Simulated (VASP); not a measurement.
Crystal: NdN.

```
Nd N
1.0
     0.00000    2.56600    2.56600
     2.56600    0.00000    2.56600
     2.56600    2.56600    0.00000
Nd N
1 1
Direct
  0.50000 0.50000 0.50000
  0.00000 0.00000 0.00000
```

- Program: VASP 6.6.1
- Task: single point
- Functional: PBE
- Potentials or basis: VASP PAW PBE potentials, release 64 (Nd, N)
- Cutoff: 520 eV
- k mesh: 9 × 9 × 9
- Occupations: fermi-dirac, width 0.05 eV
- Spin: collinear spin, ferromagnetic start
- Starting moments: [3.0, 0.0] μB

On this cell: pressure -2.4 GPa; largest force zero by symmetry; net moment 2.99 μB per cell; site moments Nd +2.83; N -0.13 μB; band gap on the k mesh none (metal or under the smearing width).

The same run follows on a disturbed copy (atoms moved at random, drawn with an rms of 0.05 Å):

```
Nd N
1.0
     0.00000    2.56600    2.56600
     2.56600    0.00000    2.56600
     2.56600    2.56600    0.00000
Nd N
1 1
Direct
  0.50761 0.50136 0.49274
  0.00196 0.99539 0.98329
```

Problem. What does the disturbed cell give?

Solution. The energy (extrapolated to zero smearing) moves by +0.4 meV/atom; pressure -2.3 GPa; largest force 0.032 eV/Å; net moment 2.99 μB per cell; site moments Nd +2.84; N -0.13 μB; band gap on the k mesh none (metal or under the smearing width).

Forces on the atoms (eV/Å):
```
Nd  -0.020 -0.020 -0.015
N    0.020  0.020  0.015
```

Caveats: the magnetic or orbital state may not be the lowest; spin-orbit coupling is left out, which moves the levels of the heavy elements; without U or exact exchange the f levels are misplaced, which can close gaps and shift moments and volumes.

Time and hardware: of two timed runs behind this (PBE single point; inputs of 2 atoms), the shorter took 64 s of wall time and the longer 10 min, on one MPI rank of AMD EPYC 9R45 (Zen 5). Launch command: `mpirun -np 1 vasp_std > vasp.out`. The hosts were shared, so the times are rough.
